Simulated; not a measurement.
**NaGe4P3O12: gradients before and after relaxing the atoms**

Start: a measured structure from the Crystallography Open Database (COD), atoms as given.

Space group R3c:H (No. 161); a = 9.3770, c = 23.4800 Å, γ = 120.00°.

| site | Wyckoff | site symmetry | x | y | z |
| --- | --- | --- | --- | --- | --- |
| Na | 6a | 3. | 0.0000 | 0.0000 | 0.2827 |
| Ge3 | 6a | 3. | 0.0000 | 0.0000 | 0.9251 |
| Ge5 | 18b | 1 | 0.8067 | 0.0786 | 0.5634 |
| P | 18b | 1 | 0.4567 | 0.9983 | 0.5252 |
| O17 | 18b | 1 | 0.9334 | 0.7404 | 0.2348 |
| O23 | 18b | 1 | 0.3251 | 0.8269 | 0.5440 |
| O29 | 18b | 1 | 0.8934 | 0.2706 | 0.5200 |
| O35 | 18b | 1 | 0.8550 | 0.2037 | 0.6331 |

One atom of each set is listed; the run and its k-mesh use a cell of 40 atoms with edges of 9.52, 9.52, 9.52 Å.

Method: Kohn–Sham DFT, PBE, plane waves and PAW, scalar-relativistic, 420 eV cutoff, Γ-centred 3×3×3 k-points, Fermi–Dirac smearing 0.02 eV.

The largest force at the start is 1.2 eV/Å. Relaxing the ions at fixed cell moves them by 0.108 Å at most (atom 31, O) and 0.070 Å rms.

| site | moved (Å) | first shell before | first shell after | V_zz before (10²¹ V/m²) | η before |
| --- | --- | --- | --- | --- | --- |
| Na | 0.068 | 9 O at 2.46–2.71 Å | 9 O at 2.46–2.66 Å | 0.59 | 0.00 |
| Ge3 | 0.054 | 3 O at 1.91 Å | 3 O at 1.95 Å | -17.95 | 0.00 |
| Ge5 | 0.049 | 3 O at 1.86–1.93 Å | 3 O at 1.94–1.99 Å | -18.03 | 0.14 |
| P | 0.041 | 4 O at 1.52–1.54 Å | 4 O at 1.55–1.56 Å | -0.49 | 0.96 |
| O17 | 0.080 | 1 P at 1.54 Å, 1 Ge at 1.92 Å, angle 128° | 1 P at 1.55 Å, 1 Ge at 1.99 Å, angle 125°; also 1 Na at 2.46 Å | 9.53 | 0.53 |
| O23 | 0.078 | 1 P at 1.52 Å, 1 Ge at 1.91 Å, angle 132° | 1 P at 1.56 Å, 1 Ge at 1.95 Å, angle 129° | 9.86 | 0.37 |
| O29 | 0.108 | 1 P at 1.54 Å, 1 Ge at 1.86 Å, angle 142° | 1 P at 1.55 Å, 1 Ge at 1.94 Å, angle 135° | 11.16 | 0.30 |
| O35 | 0.040 | 1 P at 1.54 Å, 1 Ge at 1.93 Å, angle 124° | 1 P at 1.56 Å, 1 Ge at 1.96 Å, angle 119° | 9.51 | 0.59 |

Problem. How do the gradients change?

Solution. 

```csv
site,V_zz after,η after,change of V_zz
Na,0.49,0.00,-0.10
Ge3,-16.96,0.00,+0.99
Ge5,-15.94,0.08,+2.09
P,0.50,0.63,–
O17,9.65,0.58,+0.12
O23,10.29,0.39,+0.43
O29,10.60,0.43,-0.56
O35,9.69,0.61,+0.18
```

The largest change of V_zz along a kept axis is on Ge5, from -18.03 to -15.94. In per cent, |V_zz| changes by -16 on Na, -12 to -6 on Ge, -5 to +4 on O (all sites that start above 0.5). On P the largest principal value lies along another axis in the second run, so the two V_zz can't be compared directly.

Cost: of two timed runs behind this (inputs of 40 atoms), the shorter took 3.1 min of wall time and the longer 13 min, on one thread of Intel Xeon Platinum 8259CL (Skylake/Cascade Lake). Launch command: `dft run input.yaml --threads 1 --pin off --max-ram 3072MiB --backend cpu --events-out ev --progress --plain --runs-dir out`. The hosts were shared with other jobs. The program was a development build.
